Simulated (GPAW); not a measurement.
Write an ASE script for GPAW 26.7.0 that does the following.

* Task: relaxation of cell and atoms
* Functional: PBEsol
* Dispersion: D3(BJ)+ATM
* Potentials or basis: PAW data sets generated in the run's folder for this functional
* Cutoff: 600 eV
* Basis: pw
* k mesh: 7 × 7 × 7
* Occupations: fermi-dirac, width 0.05 eV
* Spin: no spin polarisation
* Maxiter: 150
* Optimizer: BFGS
* Fmax: 0.02 eV/Å
* Max steps: 60
* Convergence: density=1e-05 forces=0.0001

Sn:

```
Sn
1.0
    -2.94014    2.94014    1.59930
     2.94014   -2.94014    1.59930
     2.94014    2.94014   -1.59930
Sn
2
Direct
  0.00000 0.00000 0.00000
  0.75000 0.25000 0.50000
```

The input as run:

run.py

```python
from ase import Atoms
from ase.calculators.mixing import SumCalculator
from ase.filters import FrechetCellFilter
from ase.io import write
from ase.optimize import BFGS
from dftd3.ase import DFTD3
from gpaw import GPAW, PW, setup_paths

setup_paths.insert(0, '.')

atoms = Atoms(['Sn', 'Sn'],
              cell=[[-2.9401404553, 2.9401404553, 1.5993019889],
                    [2.9401404553, -2.9401404553, 1.5993019889],
                    [2.9401404553, 2.9401404553, -1.5993019889]],
              scaled_positions=[[0.0, 0.0, 0.0],
                                [0.75, 0.25, 0.5]],
              pbc=True)

calc = GPAW(mode=PW(600),
            xc='PBEsol',
            kpts={'size': (7, 7, 7), 'gamma': True},
            occupations={'name': 'fermi-dirac', 'width': 0.05},
            nbands=24,
            convergence={'density': 1e-05, 'forces': 0.0001},
            maxiter=150,
            txt='gpaw.txt')
atoms.calc = SumCalculator([calc, DFTD3(damping='d3bj', params_tweaks=dict(method='pbesol', atm=True))])
opt = BFGS(FrechetCellFilter(atoms), trajectory='relax.traj', logfile='-')
done = opt.run(fmax=0.02, steps=60)
calc.write('gs.gpw')
write('result.traj', atoms)
print('Converged:', done)
print('Cell:', atoms.cell.cellpar().round(4))
print('Volume:', round(atoms.get_volume(), 4))
print(atoms.get_scaled_positions().round(5))
```

Potentials or basis: PAW data sets generated in the run's folder for this functional, pw.

The run is started by

```sh
$ gpaw-setup -f PBEsol Sn
$ OMP_NUM_THREADS=1 python run.py
```

Results of the run:

```json
{
 "Relaxed volume": "25.63 Å³/atom",
 "Relaxed cell": "a = 4.336 Å, b = 4.336 Å, c = 4.336 Å, α = 97.52°, β = 97.52°, γ = 137.57°",
 "Space group after relaxing (to 0.05 Å)": "I4_1/amd (No. 141)",
 "Energy gained by relaxing": "27.0 meV/atom",
 "Ionic steps": "7",
 "Pressure after relaxing": "0.0 GPa",
 "Band gap on the k mesh": "none (metal or under the smearing width)",
 "Dispersion energy per atom": "-0.393 eV"
}
```

Caveat: the real-space grid changes only in steps as the cell moves; pairwise dispersion overbinds metals, which lowers pressure and volume.

Run time: 5.4 min on 1 thread of AMD EPYC 7571 (shared host), peak memory 0.29 GiB.
